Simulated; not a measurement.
# What is wrong with this input? (InAgS$_{2}$)

Intended: InAgS$_{2}$, PBE, plane waves and PAW. The input:

```yaml
crystal:
  lattice:
    - [1.8799455725, 1.0853870823, 6.4547556852]
    - [-1.8799455725, 1.0853870823, 6.4547556852]
    - [0.0, -2.1707741647, 6.4547556852]
  atoms:
    - { symbol: In, position: [0.0, 0.0, 0.0] }
    - { symbol: Ag, position: [0.5, 0.5, 0.5] }
    - { symbol: S, position: [0.735, 0.735, 0.735] }
    - { symbol: S, position: [0.265, 0.265, 0.265] }
basis:
  ecutwfc: 420
kpoints:
  mp_grid: { grid: [9, 9, 9] }
hamiltonian:
  xc: pbe96
scf:
  occupations: { method: gaussian, width: 0.02 }
output:
  forces: true
  stress: true
  eigenvalues: true
```

From the log:

```text
Error: YAML parse error: error: line 16 column 7: hamiltonian.xc: unknown variant `pbe96`, expected one of `lda`, `lda-pw`, `pw92`, `pbe`, `pbesol`, `rpbe`, `revpbe`, `blyp`, `pbe0`, `revpbe0`, `b3lyp`, `b3lyp5`, `hse06`, `wpbeh`, `hiss`, `lc_wpbe`, `cam_b3lyp`, `hf`, `r2scan`, `r2scanh`, `r2scan0`, `r2scan50`
  --> <input>:16:7
   |
14 |   mp_grid: { grid: [9, 9, 9] }
15 | hamiltonian:
16 |   xc: pbe96
   |       ^ hamiltonian.xc: unknown variant `pbe96`, expected one of `lda`, `lda-pw`, `pw92`, `pbe`, `pbesol`, `rpbe`, `revpbe`, `blyp`, `pbe0`, `revpbe0`, `b3lyp`, `b3lyp5`, `hse06`, `wpbeh`, `hiss`, `lc_wpbe`, `cam_b3lyp`, `hf`, `r2scan`, `r2scanh`, `r2scan0`, `r2scan50`
17 | scf:
18 |   occupations: { method: gaussian, width: 0.02 }
   |
```

Problem. Why did this happen?

Solution. The fault is a functional's name that the program doesn't know. The name isn't in the program's list. The cure is a listed name.

Mended input, as a difference:

```diff
 hamiltonian:
-  xc: pbe96
+  xc: pbe
```

Result of the mended run: a largest force of 1.901 eV/Å, a pressure of 7.17 GPa.